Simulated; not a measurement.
## SnAu: what symmetry allows forces and stress to be

```yaml
crystal:
  lattice:
    - [4.13234, -0.08628, 0.00000]
    - [-2.14089, 3.70811, 0.00000]
    - [0.00000, 0.00000, 5.46162]
  atoms:
    - { symbol: Sn, position: [0.28732, 0.59302, 0.25000] }
    - { symbol: Sn, position: [0.71268, 0.30570, 0.75000] }
    - { symbol: Au, position: [0.00000, 0.05064, 0.00000] }
    - { symbol: Au, position: [0.00000, 0.05064, 0.50000] }
```

Level of theory: DFT PBE, scalar-relativistic, plane waves, PAW.

Cutoff 420 eV; k points 10×10×8 on the computed 4-atom cell (Γ-centred); Gaussian smearing, width 0.10 eV; no spin polarisation.

This distorted cell has space group Ama2, with 4 operations.

Task: Without a calculation: in which directions can each atom feel a force?

Result: A force must be left unchanged by every operation that keeps its atom in place, so it lies in the space that those operations leave fixed. Atoms that the group maps onto each other feel forces of one size.
```
atom site symmetry operations at the site equivalent to atom allowed force (Cartesian)
 Sn1            m..                       2                   1  in the plane normal to (0.00, 0.00, 1.00)
 Sn2            m..                       2                   1  in the plane normal to (0.00, 0.00, 1.00)
 Au3            ..2                       2                   3                  along (-0.50, 0.87, 0.00)
 Au4            ..2                       2                   3                  along (-0.50, 0.87, 0.00)
```

That leaves 3 independent force components of 12, tied by 1 condition that the forces sum to zero, so 2 remain. A relaxation in this cell that keeps the symmetry moves the atoms in these directions alone.

Task: And the stress tensor?

Result: It must be invariant under the point group, which leaves 3 independent components: yz, xz vanish. Further linear relations between components hold in this frame.

Task: Do the computed values obey this?

Result: Yes. Forces (eV/Å):
```
Sn1 -0.174  6.089  0.000
Sn2 -5.186  3.196  0.000
Au3  2.680 -4.642  0.000
Au4  2.680 -4.642  0.000
```

Stress (GPa, compression positive, xx yy zz yz xz xy): 24.46 32.25 32.08 0.00 0.00 -6.74. The program imposes the same operations on density, forces and stress, so this confirms the analysis and is no independent test of the calculation.

Spin–orbit coupling is left out, which can shift energies with elements as heavy as these.

Timing: the PBE single point behind this (4 atoms in its input) took 19 s (wall time) on one thread (processor not recorded). Command: `dft run input.yaml --threads 1 --pin off --max-ram 1331MiB --backend cpu --events-out ev --progress --plain --runs-dir out`. The program was a development build.
